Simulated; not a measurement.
Task: a single point from a YAML input of InHO2, space group Pnnm, with the DFT code, driven from Python. Give the script and its output. Use: PBEsol, PAW, cutoff 517 eV, 4×3×5 k-points, fixed occupations.

Contents of `input.yaml`:
```yaml
crystal:
  lattice:
    - [4.523933, 0.0, 0.0]
    - [0.0, 5.280579, 0.0]
    - [0.0, 0.0, 3.288505]
  atoms:
    - { symbol: In, position: [0.5, 0.5, 0.5] }
    - { symbol: In, position: [0.0, 0.0, 0.0] }
    - { symbol: H, position: [0.5, 0.0, 0.5] }
    - { symbol: H, position: [0.0, 0.5, 0.0] }
    - { symbol: O, position: [0.279656, 0.869369, 0.5] }
    - { symbol: O, position: [0.720344, 0.130631, 0.5] }
    - { symbol: O, position: [0.220344, 0.369369, 0.0] }
    - { symbol: O, position: [0.779656, 0.630631, 0.0] }
kpoints:
  mp_grid: { kspacing: 0.4 }
hamiltonian:
  xc: pbesol
scf:
  occupations: { method: fixed }
basis:
  ecutwfc: "19 Ha"
output:
  forces: true
  stress: true
```

`run_yaml_run.py`
```python
"""Run a YAML input for InHO2 from Python."""

import dft


def main() -> None:
    done = dft.Session.from_deck("input.yaml").plan().execute()
    summary = done.report

    energy = summary["free_energy_ev"]
    print("F of the InHO2 cell: {:.6f} eV = {:.6f} Ry = {:.6f} Ha".format(energy, energy / 13.605693, energy / 27.211386))
    print("Fermi level {:.4f} eV, {} k-points, {} symmetry operations".format(summary["fermi_energy_ev"], summary["n_kpoints"], summary["n_symmetry_ops"]))

    # forces, one row an atom
    print("forces (eV/A)")
    for site, force in zip(done.lattice.sites, summary["forces_ev_ang"]):
        print(f"  {site.symbol:2s} {force[0]:9.4f} {force[1]:9.4f} {force[2]:9.4f}")


if __name__ == "__main__":
    main()
```

Running `python run_yaml_run.py` prints:
```text
F of the InHO2 cell: -13326.971753 eV = -979.514366 Ry = -489.757183 Ha
Fermi level 7.4654 eV, 18 k-points, 8 symmetry operations
forces (eV/A)
  In    0.0000    0.0000    0.0000
  In    0.0000   -0.0000    0.0000
  H     0.0000    0.0000    0.0000
  H     0.0000    0.0000    0.0000
  O    -0.0748   -0.0405    0.0000
  O     0.0748    0.0405    0.0000
  O     0.0748   -0.0405    0.0000
  O    -0.0748    0.0405    0.0000
```

Caveats:
- Total energies depend on the potentials; only differences at equal settings carry meaning. A total without «per atom» is that of the cell as typed.
- The zero of the levels is a convention of the potentials, so an absolute Fermi energy is no work function.
- The structure comes from a database of computed cells and needn't be a stable or known phase.
- It ran for 3.1 s on 1 thread of AMD EPYC 7R43 64-Core Processor (Zen 3) (shared host), peak memory 0.43 GiB.
